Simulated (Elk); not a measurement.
## TlCl under changes of volume

One of the cells (28.179 Å³/atom); the others are scaled copies at fixed shape and fractional positions:

```xyz
2
Lattice="3.8340 0.0000 0.0000 0.0000 3.8340 0.0000 0.0000 0.0000 3.8340" Properties=species:S:1:pos:R:3 pbc="T T T"
Tl    0.0000    0.0000    0.0000
Cl    1.9170    1.9170    1.9170
```

```yaml
Program: Elk 11.2.3 (patched build)
Functional: PBEsol
Potentials_or_basis: APW+lo converged
rgkmax: 10
k_mesh: 7 × 7 × 7
Occupations: fermi-dirac, width 0.05 eV
Spin: no spin polarisation
```

```csv
volume (Å³/atom),energy over the lowest point (meV/atom),gap on the mesh (eV)
26.488,?,?
27.052,0.00,2.37
27.615,2.06,2.39
28.179,5.95,2.42
28.743,11.44,2.45
29.306,18.33,2.47
29.870,26.47,2.49
```

Question: What does the run at 26.488 Å³/atom give?

Answer: Energy over the lowest point 0.03 meV/atom; gap on the mesh 2.34 eV.

Worked out: A Birch-Murnaghan fit of order 3 (a polynomial in V^(-2/3)) to the other rows has its minimum at 26.77 Å³/atom, just outside them, with B0 = V·E''(V) = 30 GPa and B' = 5.1. It gives 0.01 meV/atom at 26.488 Å³/atom, against the run's 0.03. A straight line through the other rows of the gap, of slope 1.25 eV per unit of ln V (its deformation potential), extrapolates to 2.34 eV, against the run's 2.34.

Energies are extrapolated to zero smearing.

Caveats: spin-orbit coupling is left out, which as a rule narrows the gap of such compounds by several tenths of an eV; an odd mesh through Γ misses points on the zone boundary, where band edges often lie.

Time and hardware: 7 timed runs behind this (PBEsol equation of state; inputs of 2 atoms) took 13 to 17 s of wall time each (median 14 s), on 2 to 4 threads of AMD EPYC 9R45 (Zen 5) or Intel Xeon 6975P-C (Granite Rapids). Launch command of the longest: `OMP_NUM_THREADS=2 elk`. The hosts were shared, so the times are rough.
